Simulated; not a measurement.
**MgAu: competing structures**

Level of theory: DFT PBE, scalar-relativistic, plane waves, PAW. All cells share a 420 eV cutoff and Γ-centred k meshes spaced at most about 0.3 Å⁻¹ (about 0.25 or finer for metals, 2π included). No spin polarisation.

The zero of energy is the elements' standard structures at the same level; no fitted shifts are applied.

Temperature and zero-point effects are left out. Larger cells and other orderings weren't all tried, so the list isn't exhaustive. These runs have no spin–orbit coupling, which can matter for Au.

Invented guesses and database cells were relaxed alike, and ends that match in structure were merged. ΔE counts from the first row. Coordination counts all near atoms (those within 1.25 times the shortest distance at each site; a plus sign parts nearer from farther groups). The ends were matched against large subsets of the Crystallography Open Database and the Materials Project, so a missing match doesn't prove that a structure is unreported.

```
#                                  reached from               type and space group  atoms  Å³/atom    coordination  ΔE (meV/atom)  gap on mesh (eV)  in databases                                                checks
1                    a cell as deposited in COD  caesium chloride, Pm-3m (No. 221)      2     18.1  Mg 8+6, Au 8+6              0              0.00           COD  no imaginary mode at Γ (other wave vectors untested)
2                        rock salt type (Fm-3m)         rock salt, Fm-3m (No. 225)      2     21.0      Mg 6, Au 6            240              0.00      no match                                                     -
3   wurtzite type (P6_3mc), changed on relaxing                 P6_3/mmc (No. 194)      4     25.6      Mg 5, Au 5            390              0.00      no match                                                     -
4             random cell with space group Amm2                   P6/mmm (No. 191)      4     27.2    Mg 8, Au 3+6            505              0.00      no match                                                     -
5                      zinc blende type (F-43m)       zinc blende, F-43m (No. 216)      2     28.3      Mg 4, Au 4            585              0.00      no match                                                     -
6  ordered superstructure of hcp with vacancies                   P6/mmm (No. 191)      2     20.7      Mg 8, Au 8            640              0.00      no match                                                     -
```

The lowest: Space group Pm-3m (No. 221), cubic, a = 3.306 Å. Around Mg lie 8 Au at 2.86 Å and 6 Mg at 3.31 Å; Au is surrounded by 8 Mg at 2.86 Å and 6 Au at 3.31 Å. Its energy over the elements is −0.61 eV/atom. It is a structure that the Crystallography Open Database (COD) lists.

Space group Pm-3m (No. 221). a = 3.306 Å, b = 3.306 Å, c = 3.306 Å, α = 90.00°, β = 90.00°, γ = 90.00°
```json
{"atom": "Mg", "site": "1b", "symmetry": "m-3m", "x": "0.5000", "y": "0.5000", "z": "0.5000"}
{"atom": "Au", "site": "1a", "symmetry": "m-3m", "x": "0.0000", "y": "0.0000", "z": "0.0000"}
```

The second: Space group Fm-3m (No. 225), cubic, a = 5.520 Å. Mg has 6 Au at 2.76 Å; Au is surrounded by 6 Mg at 2.76 Å. Counting all near atoms, the first has Mg 8+6, Au 8+6 and the second has Mg 6, Au 6. Shaken at random and relaxed again, row 1 came back. Cells without such a test can be saddle points. Some candidate types were left out of the draw beforehand, so a known form may be missing.
